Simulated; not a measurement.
Input for the program (plane-wave DFT), CsCl:

```yaml
crystal:
  lattice:
    - [0.0, 3.5065508129, 3.5065508129]
    - [3.5065508129, 0.0, 3.5065508129]
    - [3.5065508129, 3.5065508129, 0.0]
  atoms:
    - { symbol: Cs, position: [0.0, 0.0, 0.0] }
    - { symbol: Cl, position: [0.5, 0.5, 0.5] }
basis:
  ecutwfc: 420
  ecutrho_ratio: 8
kpoints:
  mp_grid: { grid: [4, 4, 4] }
hamiltonian:
  xc: pbe
scf:
  occupations: { method: fixed }
  n_extra_bands: 12
output:
  forces: true
  stress: true
  eigenvalues: true
```

Command:

```bash
dft run input.yaml --threads 1 --pin off --max-ram 1331MiB --backend cpu --events-out ev --progress --plain --runs-dir out
```

Output, shortened (HF is the Harris–Foulkes energy, dr2 the density residual in eV):

```text
scf.n_extra_bands = 12 over 8 filled bands (N_el = 16.0): the run solves 20 bands
Pseudopotential: Cs, paw, valence charge 9, recommended cutoff 420 eV (normal)
Pseudopotential: Cl, paw, valence charge 7, recommended cutoff 420 eV (normal)
Crystal: 2 atoms, lattice volume = 86.232 Å³
Basis set: ecut = 420 eV, 1687 PW (Γ), exchange–correlation on 96×96×96 points (8 copies of the dense FFT grid, shifted against one another)
Bands: 20, of which v1, the nominal top of the filled ones, is band 8 counted from 1 (7 counted from 0)
Symmetry: 48 space group operations
Space group: Fm-3m (ITA 225), of the structure as read, at distance tolerance 4.4e-5 Å
k-points: 8 of 64
Initial density: superposition of atomic densities, corrected by the library's trained network
SCF iter   1: HF=-6754.226323 eV  Δρ=2.09e-4  dr2=6.28e-5
SCF iter   2: HF=-6754.226583 eV  Δρ=1.19e-4  dr2=7.99e-6
SCF iter   3: HF=-6754.226612 eV  Δρ=4.83e-5  dr2=1.49e-6
SCF iter   4: F=-6754.226623 eV  HF=-6754.226623 eV  Δρ=4.89e-6  dr2=1.16e-8
SCF iter   5: F=-6754.226623 eV  HF=-6754.226623 eV  Δρ=9.92e-7  dr2=6.60e-10
SCF iter   6: F=-6754.226623 eV  HF=-6754.226623 eV  Δρ=6.87e-8  dr2=2.48e-12
SCF 1 converged in 6 iterations: F = -6754.226623 eV  dr2 = 2.48e-12
SCF converged after 6 iterations
Free energy (F): -6754.226623 eV
E sigma→0 (E₀):  -6754.226623 eV
Fermi energy:    1.128036 eV
--- Forces (eV/Å), atoms counted from 1 ---
  atom   1  Cs    -0.00000000     0.00000000     0.00000000
  atom   2  Cl     0.00000000    -0.00000000     0.00000000
--- Stress (GPa, compression-positive) ---
        0.356798      -0.000000       0.000000
        0.000000       0.356798      -0.000000
        0.000000       0.000000       0.356798
  P = ⅓ Tr σ = 0.3568 GPa (3.568 kbar)
```

Settings here are deliberately varied, not converged.

Of two timed runs behind this (PBE single point; inputs of 2 atoms), the shorter took 2.4 s of wall time and the longer 3.2 s, on one thread (processor not recorded). The program was a development build.
